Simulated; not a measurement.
Crystal: YbP.

```
Yb P
1.0
     0.00000    2.77575    2.77575
     2.77575    0.00000    2.77575
     2.77575    2.77575    0.00000
Yb P
1 1
Direct
  0.50000 0.50000 0.50000
  0.00000 0.00000 0.00000
```

Base run:

```yaml
Program: an electronic-structure code
Functional: PBEsol
Potentials_or_basis: built-in PAW
Cutoff: "420 eV (not typed: the program's choice for these potentials)"
k_mesh: 8 × 8 × 8
Occupations: fermi-dirac, width 0.05 eV
Spin: collinear spin, ferromagnetic start
Starting_moments: "[1.0, 0.0] μB"
Hubbard_terms: Yb f U = 6 eV
```

Its results: band gap on the k mesh none (metal or under the smearing width); pressure 2.0 GPa; net moment 0.00 μB per cell.

After a change of settings the same cell gave: band gap on the k mesh none (metal or under the smearing width); pressure 0.9 GPa; net moment 0.00 μB per cell. Which change was it?
A. hubbard terms from Yb f U = 6 eV to Yb f U = 4 eV
B. hubbard terms from Yb f U = 6 eV to none; hubbard projectors from ortho-atomic (the default) to none
C. hubbard terms from Yb f U = 6 eV to Yb f U = 1 eV

A.

Caveats: the magnetic or orbital state may not be the lowest; spin-orbit coupling is left out, which moves the levels of the heavy elements; the PAW data sets come from PBE, with cores solved anew for the run's functional, which leaves a small shift of forces and pressure.

Time and hardware: 8 timed runs behind this (inputs of 2 atoms) needed 6.7 to 47 s of wall time each (median 33 s), on 2 threads of Arm Neoverse V1. Launch command: `dft run input.yaml --threads 2 --pin off --max-ram 5632MiB --backend cpu --events-out ev --progress --plain --runs-dir out`. The hosts were shared with other jobs. The program was a development build.
